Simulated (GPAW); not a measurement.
Write an ASE script for GPAW 26.7.0 that does the following.

* Task: band structure
* Functional: PBEsol
* Potentials or basis: PAW data sets generated in the run's folder for this functional
* Cutoff: 800 eV
* Basis: pw
* k mesh: 8 × 8 × 5
* Occupations: fermi-dirac, width 0.05 eV
* Spin: collinear spin, ferromagnetic start
* Starting moments: [3.0, 3.0, 0.0] μB
* Hubbard terms: Cr d U = 4 eV
* Maxiter: 150
* Band path: GMKGALHA,LM,KH
* Band points: 80

Cr2C:

```
CELL_PARAMETERS angstrom
2.81554 0.00000 0.00000
-1.40777 2.43833 0.00000
0.00000 0.00000 4.23092
ATOMIC_POSITIONS crystal
Cr 0.33333 0.66667 0.75329
Cr 0.66667 0.33333 0.24671
C 0.00000 0.00000 0.50000
```

The cell comes from a database or a generator and needn't be the stable form of this composition.

The input as run:

run.py

```python
from ase import Atoms
from ase.dft.bandgap import bandgap
from ase.io import write
from ase.units import GPa
from gpaw import GPAW, PW, setup_paths

setup_paths.insert(0, '.')

atoms = Atoms(['Cr', 'Cr', 'C'],
              cell=[[2.815536182, 0.0, 0.0],
                    [-1.407768091, 2.4383258589, 0.0],
                    [0.0, 0.0, 4.23091597]],
              scaled_positions=[[0.3333333333, 0.6666666667, 0.7532927],
                                [0.6666666667, 0.3333333333, 0.2467073],
                                [0.0, 0.0, 0.5]],
              pbc=True)
atoms.set_initial_magnetic_moments([3.0, 3.0, 0.0])

calc = GPAW(mode=PW(800),
            xc='PBEsol',
            kpts={'size': (8, 8, 5), 'gamma': True},
            occupations={'name': 'fermi-dirac', 'width': 0.05},
            setups={'Cr': ':d,4.0'},
            nbands=20,
            convergence={'density': 1e-05, 'energy': 1e-05},
            maxiter=150,
            txt='gpaw.txt')
atoms.calc = calc
energy = atoms.get_potential_energy()
forces = atoms.get_forces()
stress = atoms.get_stress()
calc.write('gs.gpw')
write('result.traj', atoms)
print(f'Energy: {energy:.6f} eV')
print('Forces (eV/A):')
print(forces.round(4))
print('Stress (GPa):', (stress / GPa).round(3))
print('Moments:', calc.get_magnetic_moments().round(3))
print('Fermi level:', round(calc.get_fermi_level(), 4), 'eV')
print(f'Gap: {bandgap(calc)[0]:.4f} eV, direct: {bandgap(calc, direct=True)[0]:.4f} eV')

path = atoms.cell.bandpath('GMKGALHA,LM,KH', npoints=80, eps=1e-4)
bs_calc = calc.fixed_density(kpts=path, symmetry='off', nbands=30,
                             convergence={'bands': 'CBM+6.0', 'eigenstates': 1e-6}, txt='bands.txt')
bs = bs_calc.band_structure()
bs.write('bs.json')
print(f'Gap on the path: {bandgap(bs_calc)[0]:.4f} eV')
```

Potentials or basis: PAW data sets generated in the run's folder for this functional, pw.

Run with:

```sh
$ gpaw-setup -f PBEsol C Cr
$ OMP_NUM_THREADS=1 python run.py
```

Results of the run:

| Item | Value |
| --- | --- |
| Pressure | 71.8 GPa |
| Largest force | 0.919 eV/Å |
| Band gap along the path | none (metal or under the smearing width) |
| Net moment | 6.54 μB per cell |
| Site moments | Cr +3.18; C -0.27 μB |

Caveat: the pressure on the cell as given is tens of GPa; the U is typed as a test and isn't derived for this compound.

Wall time 110 s on 1 thread of Arm Neoverse V2 (shared host), peak memory 0.38 GiB.
